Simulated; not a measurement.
Geometry optimisation: input, command and trajectory.

```yaml
crystal:
  lattice:
    - [2.9936111186, 0.0, 0.0]
    - [0.0, 2.9936111186, 0.0]
    - [0.0, 0.0, 2.9936111186]
  atoms:
    - { symbol: Ti, position: [0.5, 0.5, 0.5] }
    - { symbol: Au, position: [0.0, 0.0, 0.0] }
basis:
  ecutwfc: 420
kpoints:
  mp_grid: { grid: [14, 14, 14] }
hamiltonian:
  xc: pbesol
scf:
  occupations: { method: gaussian, width: 0.1 }
output:
  forces: true
  stress: true
  eigenvalues: true
relax:
  adjacent_minimum: "off"
  f_tol: 0.008
  max_steps: 50
  cell: { stress_tol: 0.08, p_target: 60.0 }
```

```bash
dft run input.yaml --threads 1 --pin off --max-ram 1331MiB --backend cpu --events-out ev --progress --plain --runs-dir out
```

Computed with DFT PBEsol, scalar-relativistic, plane waves, PAW.

Of 4 frames 3 are shown, positions in Å and forces in eV/Å; the SCF threshold varies from step to step. Steps run on the plane waves of an earlier cell, with a Pulay correction in the pressure. The basis is chosen afresh for the last frame, the zero of the energies, and at times for earlier ones too; energy and pressure step there, also at an unchanged geometry. The relaxation lowers the enthalpy F + PV at the target pressure, so the free energy itself can rise. The mark taken_back stands on steps that the optimiser undid.

```xyz
2
Lattice="2.9936 0.0000 0.0000 0.0000 2.9936 0.0000 0.0000 0.0000 2.9936" Properties=species:S:1:pos:R:3:forces:R:3 pbc="T T T" step=1 free_energy_over_end_meV_per_atom=-37.41 pressure_GPa=56.92
Ti    1.4968    1.4968    1.4968    0.0000    0.0000    0.0000
Au    0.0000    0.0000    0.0000    0.0000    0.0000    0.0000
2
Lattice="2.9753 0.0000 0.0000 0.0000 2.9753 0.0000 0.0000 0.0000 2.9753" Properties=species:S:1:pos:R:3:forces:R:3 pbc="T T T" step=2 free_energy_over_end_meV_per_atom=55.12 pressure_GPa=64.35 taken_back
Ti    1.4876    1.4876    1.4876    0.0000    0.0000    0.0000
Au    0.0000    0.0000    0.0000    0.0000    0.0000    0.0000
2
Lattice="2.9860 0.0000 0.0000 0.0000 2.9860 0.0000 0.0000 0.0000 2.9860" Properties=species:S:1:pos:R:3:forces:R:3 pbc="T T T" step=4 free_energy_over_end_meV_per_atom=0.00 pressure_GPa=59.96
Ti    1.4930    1.4930    1.4930    0.0000    0.0000    0.0000
Au    0.0000    0.0000    0.0000    0.0000    0.0000    0.0000
```

Spin–orbit coupling is left out, which can shift energies with elements as heavy as these.

The run behind this (2 atoms in its input) needed 19 s on one thread (processor not recorded). The program was a development build.
